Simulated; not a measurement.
Bulk crystal (Ni$_{3}$Sn) after relaxation:

```
Ni Sn
1.0
     5.23097    0.00000    0.00000
    -2.61548    4.53015    0.00000
     0.00000    0.00000    4.19312
Ni Sn
6 2
Cartesian
  2.6155 3.0854 1.0483
  -1.3643 3.8078 3.1448
  1.2512 0.7224 1.0483
  0.0000 1.4448 3.1448
  3.9798 0.7224 1.0483
  1.3643 3.8078 3.1448
  0.0000 3.0201 1.0483
  2.6155 1.5101 3.1448
```

Miller indices refer to the conventional cell of P6_3/mmc (No. 194), a = 5.231 Å, b = 5.231 Å, c = 4.193 Å, α = 90.00°, β = 90.00°, γ = 120.00°.

Consider the (001) slab of 5 planes, 8.4 Å thick with 15 Å of vacuum as cut; outer planes Ni3Sn (top) and Ni3Sn (bottom), all atoms relaxed.

The calculation used DFT PBEsol, scalar-relativistic, plane waves, PAW. Cutoff 420 eV; k points 9×9×1 on the computed 20-atom cell (Γ-centred); Gaussian smearing, width 0.10 eV; no spin polarisation. A dipole correction removes the field between periodic images along c.

(1) Give the surface energy (mean of both faces).

(2) Predict the work function.

(3) The top two planes lie 2.097 Å apart in the bulk. How does relaxation change this?

## Answers

(1) 1.67 J/m².

(2) 4.82 eV.

(3) The spacing becomes 2.082 Å (-0.7 %), and the top plane rumples by 0.250 Å.

Cost: 4 runs of about 23 core-minutes in all, on Intel Xeon Platinum 8259CL (Skylake/Cascade Lake) (shared hosts).